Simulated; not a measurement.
# Ba₂TlH₇O₇ — quadrupolar parameters

The cell is a Materials Project structure (computed, not necessarily an observed phase), taken as it stands.

```
CELL_PARAMETERS angstrom
6.02409 -3.30932 0.00000
6.02409 3.30932 0.00000
-1.61088 0.00000 10.53723
ATOMIC_POSITIONS crystal
Ba 0.43143 0.80758 0.62891
Ba 0.80758 0.43143 0.12891
Ba 0.19242 0.56857 0.87109
Ba 0.56857 0.19242 0.37109
Tl 0.00000 0.50000 0.50000
Tl 0.50000 0.00000 0.00000
H 0.09240 0.12104 0.88186
H 0.68563 0.57076 0.85175
H 0.96808 0.31801 0.70480
H 0.12104 0.09240 0.38186
H 0.57076 0.68563 0.35175
H 0.31801 0.96808 0.20480
H 0.68199 0.03192 0.79520
H 0.42923 0.31437 0.64825
H 0.87896 0.90760 0.61814
H 0.03192 0.68199 0.29520
H 0.31437 0.42923 0.14825
H 0.90760 0.87896 0.11814
H 0.87011 0.12989 0.75000
H 0.12989 0.87011 0.25000
O 0.54466 0.64735 0.89777
O 0.12296 0.21219 0.95457
O 0.64735 0.54466 0.39777
O 0.89792 0.48344 0.69736
O 0.21219 0.12296 0.45457
O 0.48344 0.89792 0.19736
O 0.51656 0.10208 0.80264
O 0.78781 0.87704 0.54543
O 0.10208 0.51656 0.30264
O 0.35265 0.45534 0.60223
O 0.87704 0.78781 0.04543
O 0.45534 0.35265 0.10223
O 0.01684 0.98316 0.75000
O 0.98316 0.01684 0.25000
```

Atoms are numbered from 1 in the order listed; like atoms form one site, named after its first atom.

All values are calculated (DFT, PBE, plane waves and PAW, scalar-relativistic, 420 eV cutoff, Γ-centred 4×4×2 k-points, Fermi–Dirac smearing 0.02 eV), not measured.

Conventions: |V_zz| ≥ |V_yy| ≥ |V_xx|, η = (V_xx − V_yy)/V_zz, C_Q = eQV_zz/h. Directions are in the Cartesian axes of the cell vectors above, for the atom listed; none is given where the gradient is under 0.02 or η is above 0.95.

| site | first atom | first shell | V_zz (10²¹ V/m²) | η | direction of V_zz (x, y, z) |
| --- | --- | --- | --- | --- | --- |
| Ba | 1 | 8 O at 2.69–3.06 Å | -3.99 | 0.61 | 0.81 0.49 -0.32 |
| Tl | 5 | 6 O at 2.21–2.40 Å | -20.6 | 0.61 | 0.28 0.90 0.33 |
| H7 | 7 | 1 O at 1.00 Å; also 1 O at 1.77 Å | 2.91 | 0.09 | 0.61 0.19 0.77 |
| H8 | 8 | 1 O at 0.98 Å; also 1 O at 2.15 Å | 3.81 | 0.01 | -0.47 0.74 0.49 |
| H9 | 9 | 1 O at 0.98 Å; also 1 O at 2.25 Å | 4.04 | 0.04 | 0.60 0.80 -0.08 |
| H19 | 19 | 1 O at 0.97 Å | 4.39 | 0.03 | 0.00 1.00 0.00 |
| O21 | 21 | 1 H at 0.98 Å; also 1 Tl at 2.40 Å, 3 Ba at 2.72–3.06 Å | 11.30 | 0.50 | -0.36 0.77 0.53 |
| O22 | 22 | 1 H at 1.00 Å, 1 Tl at 2.21 Å, angle 104°; also 2 Ba at 2.69–2.99 Å | -9.80 | 0.73 | 0.75 0.13 -0.65 |
| O24 | 24 | 1 H at 0.98 Å; also 1 Tl at 2.34 Å, 2 Ba at 2.80–2.82 Å | 11.00 | 0.72 | 0.62 0.77 -0.16 |
| O33 | 33 | 1 H at 0.97 Å; also 2 H at 1.77 Å, 2 Ba at 2.85 Å | 13.05 | 0.15 | 0.00 1.00 0.00 |

At H7, H8, H9 and H19 V_zz points along its bond to O (within 1°) in each case. At O21, O24 and O33 V_zz points along its bond to H (within 7°) in each case. At O22 V_zz stands upright on the plane of its two bonds (within 4°).

Spin–orbit coupling is left out, which by the program's warning shifts gradients at and beside heavy atoms such as Tl by some per cent, and by up to a factor of two.

Run time: the run behind this (34 atoms in its input) needed 67 s on one thread of Arm Neoverse V2. Launch command: `dft run input.yaml --threads 1 --pin off --max-ram 2560MiB --backend cpu --events-out ev --progress --plain --runs-dir out`. The host was shared with other jobs. The program was a development build.
